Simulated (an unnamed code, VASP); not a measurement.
# One calculation of Ga2AsP, two programs

File INCAR:

```
SYSTEM = Ga2AsP
PREC     = Accurate       ! precision mode
ENCUT    = 520            ! plane-wave cutoff, eV
EDIFF    = 1E-6           ! SCF threshold, eV
ISMEAR   = 0              ! smearing method
SIGMA    = 0.1            ! smearing width, eV
LREAL    = Auto         
LASPH    = .TRUE.         ! aspherical terms in the spheres
NELM     = 100            ! most SCF steps
ALGO     = Fast           ! electronic algorithm
ISIF     = 2              ! what is computed and relaxed
LWAVE    = .FALSE.        ! write WAVECAR
LCHARG   = .FALSE.        ! write CHGCAR
GGA      = PE             ! functional
ISYM     = 0            
NBANDS   = 86             ! bands
```

The input KPOINTS:

```
Automatic mesh
0
G
  3 3 3
  0 0 0
```

The input POSCAR:

```
Ga2AsP
1.0
   -3.9302188760     -2.2691129261      6.4172648725
    3.9302188760     -2.2691129261      6.4172648725
    0.0000000000      4.5382258521      6.4172648725
Ga P As
8 4 4
Direct
    0.9975557000      0.9975557000      0.9975557000
    0.4975557000      0.4975557000      0.9975557000
    0.4975557000      0.9975557000      0.4975557000
    0.9975557000      0.4975557000      0.4975557000
    0.5024910400      0.5024910400      0.5024910400
    0.0024910400      0.0024910400      0.5024910400
    0.0024910400      0.5024910400      0.0024910400
    0.5024910400      0.0024910400      0.0024910400
    0.6250197800      0.6250197800      0.6250197800
    0.1250197800      0.1250197800      0.6250197800
    0.1250197800      0.6250197800      0.1250197800
    0.6250197800      0.1250197800      0.1250197800
    0.1249334700      0.1249334700      0.1249334700
    0.6249334700      0.6249334700      0.1249334700
    0.6249334700      0.1249334700      0.6249334700
    0.1249334700      0.6249334700      0.6249334700
```

Input for the unnamed code:

```yaml
crystal:
  lattice:
    - [-3.930218876, -2.2691129261, 6.4172648725]
    - [3.930218876, -2.2691129261, 6.4172648725]
    - [0.0, 4.5382258521, 6.4172648725]
  atoms:
    - { symbol: Ga, position: [0.9975557, 0.9975557, 0.9975557] }
    - { symbol: Ga, position: [0.4975557, 0.4975557, 0.9975557] }
    - { symbol: Ga, position: [0.4975557, 0.9975557, 0.4975557] }
    - { symbol: Ga, position: [0.9975557, 0.4975557, 0.4975557] }
    - { symbol: Ga, position: [0.50249104, 0.50249104, 0.50249104] }
    - { symbol: Ga, position: [0.00249104, 0.00249104, 0.50249104] }
    - { symbol: Ga, position: [0.00249104, 0.50249104, 0.00249104] }
    - { symbol: Ga, position: [0.50249104, 0.00249104, 0.00249104] }
    - { symbol: P, position: [0.62501978, 0.62501978, 0.62501978] }
    - { symbol: P, position: [0.12501978, 0.12501978, 0.62501978] }
    - { symbol: P, position: [0.12501978, 0.62501978, 0.12501978] }
    - { symbol: P, position: [0.62501978, 0.12501978, 0.12501978] }
    - { symbol: As, position: [0.12493347, 0.12493347, 0.12493347] }
    - { symbol: As, position: [0.62493347, 0.62493347, 0.12493347] }
    - { symbol: As, position: [0.62493347, 0.12493347, 0.62493347] }
    - { symbol: As, position: [0.12493347, 0.62493347, 0.62493347] }
  symmetry: { detect: false }
basis:
  ecutwfc: 420
kpoints:
  mp_grid: { grid: [3, 3, 3], shift: [0.0, 0.0, 0.0] }
hamiltonian:
  xc: pbe
scf:
  occupations: { method: gaussian, width: 0.1 }
output:
  forces: true
  stress: true
  eigenvalues: true
```

Alike in both runs: task single point; functional PBE; k mesh 3 × 3 × 3; occupations gaussian, width 0.1 eV; no spin polarisation.

|  | VASP | unnamed code |
| --- | --- | --- |
| version | VASP 6.6.1 | unnamed code |
| potentials or method | VASP PAW PBE potentials, release 64 (Ga_d, P, As) | scalar-relativistic, plane waves, PAW |
| plane-wave cutoff (eV) | 520 | 420 |
| valence electrons in the cell | 144 | 184 |

```csv
,VASP,unnamed code,unnamed code less VASP
gap on the k mesh at the Fermi level (eV),0.99,0.99,+0.004
least direct gap on the mesh (eV),0.99,0.99,+0.004
pressure (GPa),2.8,2.7,-0.12
largest component of the traceless stress (GPa),0.05,0.05,+0.001
rms of the force components (eV/Å),0.023,0.019,-0.0041
```

Atom by atom the forces differ by 0.007 eV/Å (rms over components). The two sets of potentials don't hold the same shells in valence.

Caveats: an odd mesh through Γ misses points on the zone boundary, where band edges often lie.

Cost of the runs:

|  | unnamed code | VASP |
| --- | --- | --- |
| wall time | 21 s | not given |
| run on | 4 threads | 1 core |
| processor | not recorded | Intel Xeon Platinum 8488C (Sapphire Rapids) |
| launch command | `dft run input.yaml --threads 4 --pin off --max-ram 5120MiB --backend cpu --events-out ev --progress --plain --runs-dir out` | `mpirun -np 1 vasp_std > vasp.out` |

Each run was timed once on a host shared with other jobs, which can slow it. A run may also have computed things that aren't shown. The unnamed code was a development build. These times show the scale of the cost.
